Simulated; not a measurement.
Runs of the program on CrSe2. Symmetry: P-3m1, No. 164, trigonal system. The conventional cell has a = 3.528 Å, b = 3.528 Å, c = 5.773 Å, α = 90.00°, β = 90.00°, γ = 120.00°. Around Se (site symmetry 3m) lie 3 Cr at 2.49 Å. Cr (site symmetry -3m) is surrounded by 6 Se at 2.49 Å. The cell comes from a database or a generator and needn't be the stable form of this composition.

```csv
task,level,cell,k mesh,smearing,atoms under strain,gap on the mesh (eV),pressure (GPa),moment (μB),relaxed volume (Å³/atom),largest force (eV/Å)
relaxation of cell and atoms,revPBE+D4,relaxed,9 × 9 × 5,fermi-dirac 0.05 eV,-,-,0.0,(b),(a),-
elastic constants,LDA,as given,7 × 7 × 4,fermi-dirac 0.05 eV,relaxed,none,-5.0,2.16,-,-
single point,PBE,as given,9 × 9 × 5,gaussian 0.03 eV,-,none,0.3,2.19,-,0.12
single point,PBE,as given,9 × 9 × 5,gaussian 0.029 eV,-,none,0.3,2.19,-,0.12
relaxation of cell and atoms,BLYP+D4,relaxed,9 × 9 × 5,fermi-dirac 0.05 eV,-,none,0.0,2.19,19.57,-
relaxation of cell and atoms,BLYP+D3(BJ),relaxed,9 × 9 × 5,fermi-dirac 0.05 eV,-,-,0.0,2.22,19.43,-
phonons,LDA,as given,7 × 7 × 4,fermi-dirac 0.05 eV,-,none,-,2.16,-,-
```

Alike in all rows: potentials or basis built-in PAW; spin collinear, ferromagnetic start; cutoff (eV) 420.

**Question.** Fill in the values left out.

**Answer.** (a) 18.67; (b) 2.18.

Caveats: a cell with one magnetic atom can't hold antiferromagnetic order, which such compounds often take; the PAW data sets come from PBE, with cores solved anew for the run's functional, which leaves a small shift of forces and pressure (some runs); the plane-wave basis is chosen anew once the cell has moved, so the energies of steps on either side of that aren't comparable (some runs); this functional lacks dispersion, which binds the layers, so the pressure and a relaxed spacing across them are unreliable (some runs); the cell is more than 3 GPa from zero pressure, which shifts response properties (some runs); elastic constants of metals need much finer meshes, so these are rough (some runs).

A k mesh can miss the band edges, and the runs leave out spin-orbit coupling on Se.

A gap of «none» marks a metal or a gap under the smearing width.

Wall time of the runs: PBE single point (2 runs, 3 atoms), 2.2 to 7.3 s each; revPBE+D4 cell relaxation (3 atoms), 12 s; BLYP+D4 cell relaxation (3 atoms), 13 s; BLYP+D3(BJ) cell relaxation (3 atoms), 19 s; LDA phonon run, 48 s; LDA elastic-constant run (3 atoms), 2 min. They ran on 2 threads of AMD EPYC 9R45 (Zen 5) or Intel Xeon Platinum 8259CL (Skylake/Cascade Lake). Launch command: `dft run input.yaml --threads 2 --pin off --max-ram 5632MiB --backend cpu --events-out ev --progress --plain --runs-dir out`. Each time covers all that its run computed. The hosts were shared, so the times are rough. The program was a development build.
